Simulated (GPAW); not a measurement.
MgSi:

```
CELL_PARAMETERS angstrom
2.90839 0.00000 0.00000
0.00000 2.90839 0.00000
0.00000 0.00000 4.10343
ATOMIC_POSITIONS crystal
Si 0.50000 0.50000 0.50000
Mg 0.00000 0.00000 0.00000
```

The cell comes from a database or a generator and needn't be the stable form of this composition.

| Quantity | Value |
| --- | --- |
| Program | GPAW 26.7.0 |
| Task | relaxation of cell and atoms |
| Functional | BLYP |
| Dispersion | D4 |
| Potentials or basis | PAW data sets generated in the run's folder for this functional |
| Cutoff | 800 eV |
| Basis | pw |
| k mesh | 9 × 9 × 7 |
| Occupations | fermi-dirac, width 0.05 eV |
| Spin | no spin polarisation |

At the start: pressure -0.9 GPa; volume 17.35 Å³/atom.

Problem. How do energy, volume and symmetry change on relaxing?

Solution. Over 8 steps the energy falls by 27.6 meV/atom and the volume is 17.34 Å³/atom (-0.1 %); space group P4/mmm (No. 123, to 0.05 Å).

The path:
```tsv
step	energy change (eV)	largest force (eV/Å)	pressure (GPa)	volume (Å³)
1	0.0000	0.0000	-0.86	34.71
2	-0.0082	0.0000	-0.72	34.64
3	-0.0505	0.0000	0.99	34.04
4	-0.0523	0.0000	1.32	33.98
5	-0.0533	0.0000	1.03	34.10
6	-0.0545	0.0000	0.52	34.36
7	-0.0552	0.0000	0.07	34.62
8	-0.0552	0.0000	-0.02	34.69
```

Final structure:
```
Si Mg
1.0
     2.99220    0.00000    0.00000
     0.00000    2.99220    0.00000
     0.00000    0.00000    3.87442
Si Mg
1 1
Cartesian
  1.4961 1.4961 1.9372
  0.0000 0.0000 0.0000
```

Caveat: the real-space grid changes only in steps as the cell moves; pairwise dispersion overbinds metals, which lowers pressure and volume.

The BLYP+D4 cell relaxation behind this (2 atoms in its input) took 2.4 min of wall time on one thread of Arm Neoverse V1. The host was shared with other jobs, which can slow a run.
